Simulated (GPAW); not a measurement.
TaS2:

```xyz
6
Lattice="3.3385 0.0000 0.0000 -1.6693 2.8912 0.0000 0.0000 0.0000 12.5511" Properties=species:S:1:pos:R:3 pbc="T T T"
Ta    0.0000    0.0000    9.4133
Ta    0.0000    0.0000    3.1378
S     0.0000    1.9275    4.6874
S     1.6693    0.9637   10.9630
S     1.6693    0.9637    7.8637
S     0.0000    1.9275    1.5881
```

The cell is a database's computed one.

* Program: GPAW 26.7.0
* Task: relaxation of cell and atoms
* Functional: PBE
* Dispersion: D3
* Potentials or basis: GPAW PAW data sets (gpaw-data 1.2.1)
* Cutoff: 600 eV
* Basis: pw
* k mesh: 6 × 6 × 2
* Occupations: fermi-dirac, width 0.05 eV
* Spin: no spin polarisation

At the start: pressure -0.1 GPa; volume 20.19 Å³/atom.

Question: Where does the relaxation end?

Answer: Over 14 steps the energy falls by 7.4 meV/atom and the volume is 19.15 Å³/atom (-5.2 %); space group P6_3/mmc (No. 194, to 0.05 Å).

Step by step:
```
step  energy change (eV)  largest force (eV/Å)  pressure (GPa)  volume (Å³)
   1              0.0000                0.3240           -0.09       121.15
   2             -0.0062                0.2326           -0.46       121.14
   3             -0.0153                0.0018           -1.33       120.95
   4             -0.0170                0.0246           -1.33       120.77
   5             -0.0248                0.0740           -0.80       119.36
   6             -0.0268                0.0319           -0.29       118.70
   7             -0.0276                0.0227            0.09       118.36
   8             -0.0282                0.0565            0.28       118.18
   9             -0.0300                0.1179            0.59       117.71
  10             -0.0334                0.1748            0.89       116.85
  11             -0.0386                0.1852            0.95       115.59
  12             -0.0427                0.1125            0.57       114.83
  13             -0.0444                0.0255            0.11       114.80
  14             -0.0446                0.0012            0.00       114.91
```

Final structure:
```cif
data_structure
_symmetry_space_group_name_H-M 'P 1'
_symmetry_Int_Tables_number 1
_cell_length_a 3.3181
_cell_length_b 3.3181
_cell_length_c 12.0517
_cell_angle_alpha 90.000
_cell_angle_beta 90.000
_cell_angle_gamma 120.000
_cell_volume 114.91
loop_
_atom_site_label
_atom_site_type_symbol
_atom_site_fract_x
_atom_site_fract_y
_atom_site_fract_z
_atom_site_occupancy
Ta1 Ta 0.00000 0.00000 0.75000 1
Ta2 Ta 0.00000 0.00000 0.25000 1
S1 S 0.33333 0.66667 0.38022 1
S2 S 0.66667 0.33333 0.88023 1
S3 S 0.66667 0.33333 0.61978 1
S4 S 0.33333 0.66667 0.11977 1
```

Caveat: the k mesh is coarse (spacing up to 0.36 Å⁻¹), so the values aren't converged; the real-space grid changes only in steps as the cell moves.

Time and hardware: the PBE+D3 cell relaxation behind this (6 atoms in its input) took 5.3 min on one thread of Intel Xeon Platinum 8581C (Emerald Rapids). The host was shared with other jobs, which can slow a run.
